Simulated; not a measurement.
LaMg: what relativity and spin–orbit coupling change

```
CELL_PARAMETERS angstrom
3.97752 0.00000 0.00000
0.00000 3.97752 0.00000
0.00000 0.00000 3.97752
ATOMIC_POSITIONS crystal
La 0.50000 0.50000 0.50000
Mg 0.00000 0.00000 0.00000
```

Atoms are numbered in the order listed.

Conventional cell: a = 3.978 Å, b = 3.978 Å, c = 3.978 Å, α = 90.00°, β = 90.00°, γ = 90.00°. La (atom 1) has 8 Mg at 3.44 Å as nearest neighbours. Mg (atom 2) has 8 La at 3.44 Å as nearest neighbours.

Structure from Materials Project entry mp-1104 (possibly hypothetical), not relaxed further.

One fixed cell is solved with PBEsol by LAPW (all electrons) under different relativistic treatments. Pressure is positive in compression.

Settings: a Γ-centred 8×8×8 k mesh, Fermi–Dirac smearing of 0.08 eV, basis error target 0.25 meV/atom, no spin polarisation.

| setting | P (GPa) |
| --- | --- |
| scalar-relativistic | -1.61 |
| non-relativistic | ? |
| with spin–orbit coupling | -1.61 |
| scalar-relativistic, point nuclei | -1.61 |
| scalar-relativistic, inner shells corrected to Dirac | -1.60 |

**Question.** Fill in "P (GPa)" for the row "non-relativistic".

**Answer.** -1.02.

Time and hardware: 5 timed runs behind this (inputs of 2 atoms) needed 5.8 to 72 s of wall time each (median 12 s), on one thread (processor not recorded). The program was a development build.
